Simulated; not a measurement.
Theory: DFT PBE, scalar-relativistic, plane waves, PAW. All cells share a 420 eV cutoff and Γ-centred k meshes spaced at most 0.3 Å⁻¹ (0.19 for metals, 2π included).

These are static lattice energies at zero pressure. The comparison covers the computed candidates alone. The k mesh leaves about 4 meV/atom of noise in metals. No run is spin-polarised.

6 distinct structures were compared, and only named types are asked about.

Problem. Which is lower for LiGe, the FeB (Li on Fe sites) or the rock salt structure, and by how much?

Solution. The FeB (Li on Fe sites) structure, by 464 meV/atom. It takes 17.9 Å³/atom against 18.1.

Problem. Which is lower for LiGe, the CuAu (L1_0) or the CrB (Li on Cr sites) structure, and by how much?

Solution. The CuAu (L1_0) structure, by 31 meV/atom. It takes 15.9 Å³/atom against 17.3.

Problem. Which is lower for LiGe, the rock salt or the CuAu (L1_0) structure, and by how much?

Solution. The CuAu (L1_0) structure, by 478 meV/atom. It takes 15.9 Å³/atom against 18.1.

Time and hardware: 8 of the runs behind this (PBE cell relaxation) took 4.7 s to 8 min of wall time each (median 2.1 min), on 1 to 2 threads of Intel Xeon 6975P-C (Granite Rapids), where recorded. Some hosts were shared, so the times are rough. The program was a development build.
